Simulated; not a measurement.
## Structures of Ga$_{2}$O$_{3}$: which is lowest?

Plane-wave DFT with scalar-relativistic PAW potentials, cutoff 420 eV, Γ-centred meshes chosen by cell and gap, Gaussian smearing with energies taken to zero width. Every cell was relaxed (cell and atoms) in a run of its own, within the symmetry of its start. Functional: PBE.

Relaxed structures (starts from databases or built by putting these elements on another compound's sites):
A. Cc, 10 atoms in the computed cell, a = 5.662 Å, b = 9.961 Å, c = 5.451 Å, β = 109.7°; sites (symmetry × multiplicity) Ga 1 × 4 + 1 × 4, O 1 × 4 + 1 × 4 + 1 × 4; start: built
B. Cmcm, 10 atoms in the computed cell, a = 2.815 Å, b = 9.385 Å, c = 7.314 Å; sites (symmetry × multiplicity) Ga 2/m.. × 4 + m2m × 4, O m.. × 8 + m2m × 4; start: database
C. C2/m, 10 atoms in the computed cell, a = 12.454 Å, b = 3.083 Å, c = 5.878 Å, β = 103.7°; sites (symmetry × multiplicity) Ga m × 4 + m × 4, O m × 4 + m × 4 + m × 4; start: database
D. R-3c, 10 atoms in the computed cell, a = 5.058 Å, c = 13.623 Å; sites (symmetry × multiplicity) Ga 3. × 12, O .2 × 18; start: database

Q: Rank them by energy. Could pressure change the order?

A:
```tsv
structure	group	E − E(lowest) (meV/atom)	V (Å³/atom)	gap on mesh (eV)
C	C2/m	0.0	10.96	2.01
D	R-3c	30	10.06	2.40
A	Cc	107	14.47	1.95
B	Cmcm	284	9.66	1.23
```

C is lowest, 30 meV/atom under D. D is denser by 0.90 Å³/atom, so pressure favours it: ΔE/ΔV, with ΔE in eV and 1 eV/Å³ = 160.2 GPa, gives about 5 GPa for equal enthalpy if both cells were rigid, a rough figure since the two compress differently. Other structures may lie lower than all of these, and vibrations aren't counted.

Run times: 4 timed runs behind this (PBE cell relaxation; inputs of 10 atoms) needed 4.6 s to 6.3 min of wall time each, on 2 to 8 threads of various AMD EPYC and Arm Neoverse processors. Launch command of the longest: `dft run input.yaml --threads 4 --pin off --max-ram 8192MiB --backend cpu --events-out ev --progress --plain --runs-dir out`. The hosts were shared, and the program was a development build.
